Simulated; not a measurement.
# FeHO₂: from the end of a run back to its start

We look at FeHO₂: the coordinates of a database entry, unrelaxed (space group Cmcm), with 8 atoms per cell. Forces or pressure are large there, so the entry is far from the computed equilibrium and may be faulty or of a sample under other conditions, or the chosen U doesn't suit it. Source: COD entry 1538421; the sample's temperature and pressure aren't taken into account, and it need not be the stable phase.

```xyz
8
Lattice="1.5300 -6.2550 0.0000 1.5300 6.2550 0.0000 0.0000 0.0000 3.8700" Properties=species:S:1:pos:R:3 pbc="T T T"
H     0.0000    0.0000    0.0000
H     0.0000    0.0000    1.9350
Fe    1.5300   -2.1892    0.9675
Fe    1.5300    2.1892    2.9025
O     1.5300    2.5771    0.9675
O     1.5300   -2.5771    2.9025
O     1.5300    5.3167    0.9675
O     1.5300   -5.3167    2.9025
```

Numbers behind element symbols give the atom's place in this list.

Level of theory: DFT, PBE+U, PAW, plane waves, scalar-relativistic.

```json
{
  "Hubbard term (Dudarev form)": "U − J = 5.3 eV on Fe d, on Löwdin-orthonormalised all-electron atomic orbitals",
  "Plane-wave cutoff": "420 eV",
  "k-point mesh": "5×5×4 (Γ-centred)",
  "Occupations": "Fermi–Dirac smearing, 0.1 eV"
}
```

Moments by site are taken inside atomic spheres; the rest lies between them.

A static U favours moments and orbital order; the result depends on U and need not be the measured state.

In a plain SCF nothing is tried after convergence. Ends within 0.2 meV/atom and 0.1 μB count as one state.

One run gave this history:

| iteration | Harris–Foulkes energy + 11265 (eV) | largest residual (eV) | M (μB) | absolute moment (μB) |
| --- | --- | --- | --- | --- |
| 1 | 0.3114 | 2.14e+02 | 0.00 | 2.52 |
| 2 | 7.2327 | 3.06e+01 | 0.00 | 9.11 |
| 3 | 12.2183 | 1.19e+01 | 0.00 | 9.33 |
| 4 | 11.3773 | 2.02e+00 | 0.00 | 8.42 |
| 5 | 10.1820 | 1.08e+00 | 0.00 | 9.17 |
| 6 | 9.2210 | 1.49e+00 | 0.00 | 9.29 |
| 7 | 8.9693 | 4.01e-01 | 0.00 | 9.24 |
| 8 | 8.7487 | 1.51e-01 | 0.00 | 9.22 |
| 10 | 8.5078 | 2.45e-02 | 0.00 | 9.21 |
| 11 | 8.4970 | 5.95e-04 | 0.00 | 9.19 |
| 12 | 8.4960 | 3.76e-04 | 0.00 | 9.19 |
| 13 | 8.4960 | 3.14e-05 | 0.00 | 9.19 |
| 15 | 8.4960 | 1.05e-06 | 0.00 | 9.20 |
| 16 | 8.4960 | 3.09e-07 | 0.00 | 9.20 |
| 17 | 8.4960 | 2.67e-08 | 0.00 | 9.20 |

It ended antiferromagnetic, site moments Fe3 3.95, Fe4 -3.95 μB, total 0.00 μB per cell, a gap of 1.78 eV on the k-mesh.

Problem. These set-ups ended in different states. Which one gave the run above?
A. spin on, no moments given (the program may seed its own), plain SCF
B. parallel moments scaled by 0.03, plain SCF [Fe3 0.12, Fe4 0.12 μB]
C. usual moments times 0.65, signs +-, plain SCF [Fe3 2.60, Fe4 -2.60 μB]
D. a moment on one site alone, plain SCF [Fe3 4.00 μB]

Solution. C. The others ended as follows, with energies against this run: “spin on, no moments given (the program may seed its own), plain SCF” ferromagnetic, +10.4 meV/atom; “parallel moments scaled by 0.03, plain SCF” ferromagnetic with opposed moments on main-group atoms, +267 meV/atom; “a moment on one site alone, plain SCF” ferrimagnetic, +137 meV/atom.

Run times: 4 timed runs behind this (inputs of 8 atoms) needed 16 to 57 s of wall time each, on 2 threads (processor not recorded). The program was a development build.
